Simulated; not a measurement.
The geometry is COD entry 4124025, unchecked; take it as a test cell. The listed cell was then made from it by scaling, straining or moving an atom.

BaGaSnH: DFT, LDA, PAW with the program's default frozen-core files, scalar-relativistic. What sets it apart from a plain run of this crystal: zz strain of -1 %.

Command: `dft run input.yaml --threads 1 --pin off --max-ram 4096MiB --backend cpu --events-out ev --progress --plain --runs-dir out` The run took 11 s on 1 thread of Arm Neoverse V1 (shared host), peak memory 0.42 GiB.

```yaml
crystal:
  lattice:
    - [4.5914004162, 0.0, 0.0]
    - [-2.2957002081, 3.9762693993, 0.0]
    - [0.0, 0.0, 5.371443]
  atoms:
    - { symbol: Ba, position: [0.3333333333, 0.6666666667, 0.0] }
    - { symbol: Ga, position: [0.0, 0.0, 0.5877] }
    - { symbol: Sn, position: [0.6666666667, 0.3333333333, 0.4594] }
    - { symbol: H, position: [0.0, 0.0, 0.9092] }
kpoints:
  mp_grid: { grid: [6, 6, 5] }
scf:
  occupations: { method: fermi_dirac, width: 0.02 }
hamiltonian:
  xc: lda
  pseudopotentials: { kind: paw }
output:
  forces: true
  stress: true
  eigenvalues: true
  efg: { contact_densities: true }
```

Output:

```
Sn, Ba: output.efg is read without spin–orbit coupling, which moves field gradients at and beside such atoms by some per cent and up to a factor of two; PAW files take it under magnetization.noncollinear and magnetization.spin_orbit
Engine: dft
Pseudopotentials: kind: paw
Pseudopotential: Ba, paw, valence charge 10, recommended cutoff 420 eV (normal)
Pseudopotential: Ga, paw, valence charge 13, recommended cutoff 420 eV (normal)
Pseudopotential: Sn, paw, valence charge 14, recommended cutoff 420 eV (normal)
Pseudopotential: H, paw, valence charge 1, recommended cutoff 420 eV (normal)
Functional definition: SPW92
  exchange = slater_x
  correlation = pw_c
Crystal: 4 atoms, lattice volume = 98.065 Å³
Basis set: ecut = 420 eV, 1919 PW (Γ)
Bands: 23, of which v1, the nominal top of the filled ones, is band 19 counted from 1 (18 counted from 0)
Symmetry: 6 space group operations
Space group: P3m1 (ITA 156), of the structure as read, at distance tolerance 4.6e-5 Å
k-points: 27 of 180 (time reversal used)
Non-local potential: Ba, projectors of the file, l = 0: 3, l = 1: 2, l = 2: 2, l = 3: 2
Non-local potential: Ga, projectors of the file, l = 0: 2, l = 1: 2, l = 2: 3, l = 3: 1
Non-local potential: Sn, projectors of the file, l = 0: 2, l = 1: 2, l = 2: 2, l = 3: 2
Non-local potential: H, projectors of the file, l = 0: 2, l = 1: 1
PAW form: soft (Blöchl's): semilocal exchange-correlation on the pseudo side does not see the compensation charge
PAW frozen core: Ba, regenerated for the run's functional, and the local potential with it (the file was generated under x = pbe(κ = 0.804, μ = 0.2195149727645171), c = pbe(β = 0.06672455060314922))
PAW frozen core: Ga, regenerated for the run's functional, and the local potential with it (the file was generated under x = pbe(κ = 0.804, μ = 0.2195149727645171), c = pbe(β = 0.06672455060314922))
PAW frozen core: Sn, regenerated for the run's functional, and the local potential with it (the file was generated under x = pbe(κ = 0.804, μ = 0.2195149727645171), c = pbe(β = 0.06672455060314922))
PAW one-centre angular grid: Ba, 194 points (default); XC on 64 Gauss nodes
PAW one-centre angular grid: Ga, 590 points (default); XC on 64 Gauss nodes
PAW one-centre angular grid: Sn, 590 points (default); XC on 64 Gauss nodes
PAW one-centre angular grid: H, 110 points (default); XC on 64 Gauss nodes
Initial density: superposition of atomic densities (neutral atoms: chi_scale 0, normalization atom), corrected by the library's trained network
Initial wavefunctions: pseudopotential atomic-orbital guess
Functional: x = slater, c = lda
SCF iter   1: F=—  HF=-15383.961548 eV  |F-HF|=—  |Δ(HF+E_count)|=         —  Δρ=6.97e-3  dr2=3.63e-2  ethr=1.77e-3  ⟨swp⟩=8.4  Hψ=3441  notcnv=0
preconditioner: auto → Resta (q_TF=auto, 2.330 Å⁻¹)  ε∞=3.1  [insulator: Δε(μ)=0.372 eV  Ē_g=15.605 eV  σ=0.020 eV  W_gap=1.00  n_scr=20 (ndim 8)  ℏωp=22.5 eV  f_vac=0.000  D(μ)=0.00/eV (n_scr^D=0)  ε∞_Penn≈3.1]
SCF iter   2: F=—  HF=-15383.949221 eV  |F-HF|=—  |Δ(HF+E_count)|=   1.23e-2  Δρ=3.15e-3  dr2=6.48e-3  ethr=9.54e-5  ⟨swp⟩=2.4  Hψ=1049  notcnv=0
SCF iter   3: F=—  HF=-15383.947392 eV  |F-HF|=—  |Δ(HF+E_count)|=   1.83e-3  Δρ=4.15e-4  dr2=1.54e-4  ethr=1.71e-5  ⟨swp⟩=2.3  Hψ=1222  notcnv=0
SCF iter   4: F=—  HF=-15383.947350 eV  |F-HF|=—  |Δ(HF+E_count)|=   4.20e-5  Δρ=2.13e-4  dr2=3.00e-5  ethr=4.06e-7  ⟨swp⟩=2.0  Hψ=1107  notcnv=0
SCF iter   5: F=—  HF=-15383.947342 eV  |F-HF|=—  |Δ(HF+E_count)|=   7.24e-6  Δρ=6.68e-5  dr2=4.55e-6  ethr=7.89e-8  ⟨swp⟩=2.0  Hψ=951  notcnv=0
SCF iter   6: F=—  HF=-15383.947340 eV  |F-HF|=—  |Δ(HF+E_count)|=   2.24e-6  Δρ=2.11e-5  dr2=7.26e-7  ethr=1.20e-8  ⟨swp⟩=2.0  Hψ=970  notcnv=0
SCF iter   7: F=-15383.947340 eV  HF=-15383.947340 eV  |F-HF|=5.23e-9  |Δ(HF+E_count)|=   2.48e-7  Δρ=5.48e-6  dr2=3.50e-8  ethr=2.63e-10  ⟨swp⟩=3.9  Hψ=2921  notcnv=0
SCF 1 converged in 7 iterations: F = -15383.947340 eV  dr2 = 3.50e-8
  greatest PAW one-centre occupation: 0.994 electrons in one spin orbital (limit 2), on the Ga atom at site 1 (counted from 0), in its partial waves of l = 2
SCF converged after 7 iterations
Free energy (F): -15383.947340 eV
Harris-Foulkes:  -15383.947340 eV  (|F-HF|=5.23e-9)
Internal energy: -15383.947338 eV  (E = F + TS)
E sigma→0 (E₀):  -15383.947339 eV
Entropy (-TS):   -0.000002 eV (-0.001 meV/atom)
Fermi energy:    8.198349 eV
--- Per-component energies (eV) ---
  E_band       = -220.304898
  E_kinetic    = 485.967481
  E_local      = -3697.213995  (includes V_loc(G=0)·N_el)
  E_nonlocal   = 458.599190
  E_hartree    = 1822.593237
  E_xc         = -623.458001
  E_vxc        = -304.578689  (∫ρ·V_xc dr)
  E_paw        = -10965.726736  (= ΣΔE_a)
  E_vpaw       = -808.263216  (= ΣTr[D̂ρ^β])
  E_aug_tail   = -0.001210  (compensation charges beyond the density's cutoff)
  E_ewald      = -2867.143196
  E_core_change = 2.435894  (= ΣΔE_core)
  E_smearing   = -0.000002  (= −TS)
  E_closure    = -0.000000  (closes the sum)
  Σ components = -15383.947340   (vs F -15383.947340, Δ=0.00e0)
--- Forces (eV/Å), atoms counted from 1 ---
  atom   1  Ba     0.00000000    -0.00000000    -0.01693769
  atom   2  Ga     0.00000000    -0.00000000    -0.02610388
  atom   3  Sn     0.00000000     0.00000000     0.03017186
  atom   4  H      0.00000000     0.00000000     0.01284393
  max |Σ_I F_I| component: 2.58e-5 eV/Å
--- Stress (GPa, compression-positive) ---
       -3.642733       0.000000      -0.000000
        0.000000      -3.642733      -0.000000
       -0.000000      -0.000000      -3.098346
  P = ⅓ Tr σ = -3.4613 GPa (-34.613 kbar)
--- PAW observables at the nuclei: V_zz in 10²¹ V/m², potentials from the cell's mean, atoms counted from 1 ---
  atom   1  Ba V_zz =    +5.285719   η = 0.0000   by run symmetry: allowed
            electrostatic potential = -9623.047948 V   contact ρ = 2057495.476134 e/Å³
  atom   2  Ga V_zz =    +1.685372   η = 0.0000   by run symmetry: allowed
            electrostatic potential = -4132.079400 V   contact ρ = 186475.990784 e/Å³
  atom   3  Sn V_zz =   -13.463459   η = 0.0000   by run symmetry: allowed
            electrostatic potential = -8171.953985 V   contact ρ = 1231445.614271 e/Å³
  atom   4  H  V_zz =    +0.420559   η = 0.0000   by run symmetry: allowed
            electrostatic potential = -43.769636 V   contact ρ = 2.593331 e/Å³
--- Band table (eV; the first three rows and the last of 27) ---
  k-point 0: bands = ["-19.8020", "-12.6220", "-12.6220", "-12.5462", "-12.5462", "-12.5318", "-6.8140", "-6.7580", "-6.7580", "-6.7253", "-6.7253", "-5.0858", "-4.8208", "-4.8208", "-1.1618", "3.5036", "6.7681", "7.5614", "7.5614", "8.5851", "11.1116", "11.1116", "11.3637"]
  k-point 1: bands = ["-19.8014", "-12.6220", "-12.6220", "-12.5464", "-12.5464", "-12.5316", "-6.8131", "-6.7579", "-6.7579", "-6.7255", "-6.7255", "-5.1474", "-4.8189", "-4.8189", "-0.9554", "3.1471", "7.0124", "7.7029", "7.7029", "8.6533", "10.2898", "10.2898", "10.9835"]
  k-point 2: bands = ["-19.8003", "-12.6219", "-12.6219", "-12.5467", "-12.5467", "-12.5311", "-6.8116", "-6.7576", "-6.7576", "-6.7259", "-6.7259", "-5.2405", "-4.8157", "-4.8157", "-0.5752", "2.5680", "7.6154", "8.0189", "8.0189", "8.3639", "9.5745", "9.5745", "10.5604"]
  k-point 26: bands = ["-19.7745", "-12.6200", "-12.6198", "-12.5490", "-12.5465", "-12.5257", "-6.8033", "-6.7670", "-6.7497", "-6.7334", "-6.7207", "-5.1467", "-5.0470", "-5.0401", "1.1776", "1.2133", "4.6892", "5.7011", "7.2542", "10.8109", "11.0804", "11.4052", "12.0333"]
```
